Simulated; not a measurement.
A run of the program:

The input input.yaml:

```yaml
crystal:
  lattice:
    - [3.5098476785, 0.0, 0.0]
    - [-1.7549238393, 3.039617253, 0.0]
    - [0.0, 0.0, 6.59959885]
  atoms:
    - { symbol: Ta, position: [0.0, 0.0, 0.0] }
    - { symbol: Se, position: [0.3333333333, 0.6666666667, 0.24660727] }
    - { symbol: Se, position: [0.6666666667, 0.3333333333, 0.75339273] }
kpoints:
  mp_grid: { grid: [9, 9, 4] }
  band_path:
    path:
      - [0.0, 0.0, 0.0]
      - [0.5, 0.0, 0.0]
      - [0.3333333333, 0.3333333333, 0.0]
      - [0.0, 0.0, 0.0]
      - [0.0, 0.0, 0.5]
      - [0.5, 0.0, 0.5]
      - [0.3333333333, 0.3333333333, 0.5]
      - [0.0, 0.0, 0.5]
    npoints: 8
scf:
  occupations: { method: fermi_dirac, width: 0.05 }
hamiltonian:
  xc: pbesol
  pseudopotentials:
    kind: all_electron
    lapw: { basis_error: 0.002 }
    relativity: none
output:
  forces: true
  stress: true
  eigenvalues: true
```

Potentials or basis: all-electron LAPW, non-relativistic.

Command:

```bash
$ dft run input.yaml --threads 2 --pin off --max-ram 8192MiB --backend cpu --events-out ev --progress --plain --runs-dir out
```

Hardware: 2 threads of Intel(R) Xeon(R) Processor @ 2.50GHz (Skylake/Cascade Lake), on a shared host.

**Question.** How long does it take, and how much memory?

**Answer.** Wall time 46 s on 2 threads of Intel(R) Xeon(R) Processor @ 2.50GHz (Skylake/Cascade Lake), on a shared host, peak memory 0.51 GiB. Counts: scf iterations 8, plane waves 701, k points 43, bands 55.
